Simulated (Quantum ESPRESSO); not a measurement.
Crystal: SnS.

```xyz
2
Lattice="0.0000 2.9000 2.9000 2.9000 0.0000 2.9000 2.9000 2.9000 0.0000" Properties=species:S:1:pos:R:3 pbc="T T T"
Sn    2.9000    2.9000    2.9000
S     0.0000    0.0000    0.0000
```

Measurements of this composition are mostly on another form, of space group No. 62.

Base run:

| Item | Value |
| --- | --- |
| Program | Quantum ESPRESSO 7.5 |
| Functional | PBEsol |
| Potentials or basis | GBRV 1.5 PBEsol |
| Cutoff | 925 eV |
| Density cutoff | 7401 eV |
| k mesh | 6 × 6 × 6, shifted |
| Occupations | fermi-dirac, width 0.05 eV |
| Spin | no spin polarisation |

Its results: pressure -1.8 GPa.

Question: The run is repeated on the same cell with these changes: k mesh from 6 × 6 × 6, shifted to 2 × 2 × 2, shifted. What comes out?

Answer: Pressure -4.7 GPa.

Caveats: some runs use coarse meshes; the cell is more than 3 GPa from zero pressure, which shifts response properties (some runs).

Of two timed runs behind this (inputs of 2 atoms), the shorter took 65 s of wall time and the longer 6.1 min, on one thread of AMD EPYC 7R43 (Zen 3). The hosts were shared with other jobs.
